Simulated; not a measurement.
**Two runs on LaMg3**

The cell is the one relaxed in the Materials Project (mp-2306); entries there can be hypothetical. The listed cell was then made from it by scaling, straining or moving an atom.

First run: DFT, PBE, all-electron LAPW, scalar-relativistic.

Command: `dft run input.yaml --threads 1 --pin off --max-ram 3072MiB --backend cpu --events-out ev --progress --plain --runs-dir out` The run took 33 s on 1 thread of AMD EPYC 9R45 96-Core Processor (Zen 5), on a shared host, peak memory 0.51 GiB.

```yaml
crystal:
  lattice:
    - [-2.6137671395, 2.6137671395, 3.7074374129]
    - [2.6137671395, -2.6137671395, 3.7074374129]
    - [2.6137671395, 2.6137671395, -3.7074374129]
  atoms:
    - { symbol: La, position: [0.0, 0.0, 0.0] }
    - { symbol: Mg, position: [0.5, 0.5, 0.0] }
    - { symbol: Mg, position: [0.25, 0.75, 0.5] }
    - { symbol: Mg, position: [0.75, 0.25, 0.5] }
kpoints:
  mp_grid: { grid: [9, 9, 9] }
scf:
  occupations: { method: fermi_dirac, width: 0.05 }
hamiltonian:
  xc: pbe
  pseudopotentials: { kind: all_electron, lapw: { basis_error: 0.001 } }
output:
  forces: true
  stress: true
relax:
  f_tol: 0.005
  max_steps: 80
  cell: {}
```

Result: converged; relaxed volume 26.438 Å³/atom; 18 SCF iterations in all.

No spin–orbit coupling, which matters for the heavy atoms here.

The input is then changed:

```diff
@@ -12,8 +12,10 @@
   mp_grid: { grid: [9, 9, 9] }
 scf:
-  occupations: { method: fermi_dirac, width: 0.05 }
+  occupations: { method: gaussian, width: 0.005 }
+  algorithm: density_mixing
 hamiltonian:
   xc: pbe
   pseudopotentials: { kind: all_electron, lapw: { basis_error: 0.001 } }
+  hubbard: { sites: [{ species: La, l: f, u_eff: 6.0 }], double_counting: amf }
 output:
   forces: true
```

**Question.** Predict the outcome of the changed run.

**Answer.** It converged; relaxed volume 26.468 Å³/atom; 20 SCF iterations in all.

The results part of its log:

```
basis re-selected at this cell: Δ(F+E_penalty+E_count) = +5.258e-7 eV, ΔP = +0.000 GPa vs the last step (what re-selecting the basis moved, after the strain that the cell walked since its last selection, with what the two solves' SCF thresholds leave and, on support functions, any second-order correction that the steps lacked; it is no measure of the basis error at this ecutwfc). This SCF's stress stands 1.56e-2 GPa from its target on what of the cell is left free (relax.cell.stress_tol is 5.00e-2 GPa) and its largest allowed force component is 3.25e-19 eV/Å (relax.f_tol is 5.00e-3 eV/Å): within both
SCF converged after 2 iterations
Free energy (F): -247462.899561 eV
Harris-Foulkes:  -247462.899561 eV  (|F-HF|=4.07e-10)
Internal energy: -247462.899432 eV  (E = F + TS)
E sigma→0 (E₀):  -247462.899496 eV
Entropy (-TS):   -0.000129 eV (-0.032 meV/atom)
Fermi energy:    8.271507 eV
--- Per-component energies (eV) ---
  E_band       = -3568.003651
  E_kinetic    = 263204.841511
  E_xc         = -6893.154012
  E_hubbard    = -0.001858  (on-site DFT+U / exact-exchange correction)
  E_vhub       = -0.003716  (the Hubbard potential's part of the band-sum identity)
  E_electrostatic = -503774.585073  (all electrons and nuclei)
  E_smearing   = -0.000129  (= −TS)
  E_closure    = 0.000000  (closes the sum)
  E_atoms      = -247453.024710  (free atoms, spherical and without spin; not in F)
  Σ components = -247462.899561   (vs F -247462.899561, Δ=0.00e0)
  Basis errors (estimates in eV, not in F): energy 2.8e-4 per atom: plane waves 2.7e-4 (1.5e-4 summed), levels above the bands 0.0e0, relativity 3.2e-9, radial functions 8.6e-6, core shells 1.8e-12; eigenvalues (radial functions only) 7.4e-7; not estimated: angular momenta, meshes, grids; target (lapw.basis_error) 1.0e-3; muffin-tin radii Mg 1.442 Å, La 1.712 Å
DFT+U double counting: amf (around mean field; hamiltonian.hubbard.double_counting)
--- Forces (eV/Å), atoms counted from 1 ---
  atom   1  La     0.00000000    -0.00000000    -0.00000000
  atom   2  Mg     0.00000000     0.00000000    -0.00000000
  atom   3  Mg     0.00000000    -0.00000000    -0.00000000
  atom   4  Mg    -0.00000000     0.00000000     0.00000000
  max |Σ_I F_I| component: 4.34e-19 eV/Å
--- Stress (GPa, compression-positive) ---
       -0.005571       0.000000       0.000000
        0.000000      -0.005571      -0.000000
        0.000000      -0.000000       0.015646
  P = ⅓ Tr σ = 0.0015 GPa (0.015 kbar)
Occupation matrices written to <dir>
--- Relaxed structure (3 steps of the walk, 3 accepted, 1 SCFs on fresh bases) ---
  F+E_penalty+E_count = -247462.89956075 eV   max|allowed force component| = 3.253e-19 eV/Å   (the final SCF, on the basis selected at the relaxed cell)
  cell:  # Å, volume = 105.8712 Å³
    - [-2.6526564478127805, 2.6526564478127805, 3.761453356469806]
    - [2.6526564478127805, -2.6526564478127805, 3.761453356469806]
    - [2.6526564478127805, 2.6526564478127805, -3.761453356469806]
  atoms:
    - { symbol: La, position: [-2.1587129161882173e-37, -3.301031834337815e-36, -3.5169031259566365e-36] }
    - { symbol: Mg, position: [0.5, 0.5, -1.0081625669817447e-35] }
    - { symbol: Mg, position: [0.25, 0.75, 0.49999999999999994] }
    - { symbol: Mg, position: [0.75, 0.25, 0.49999999999999994] }
```
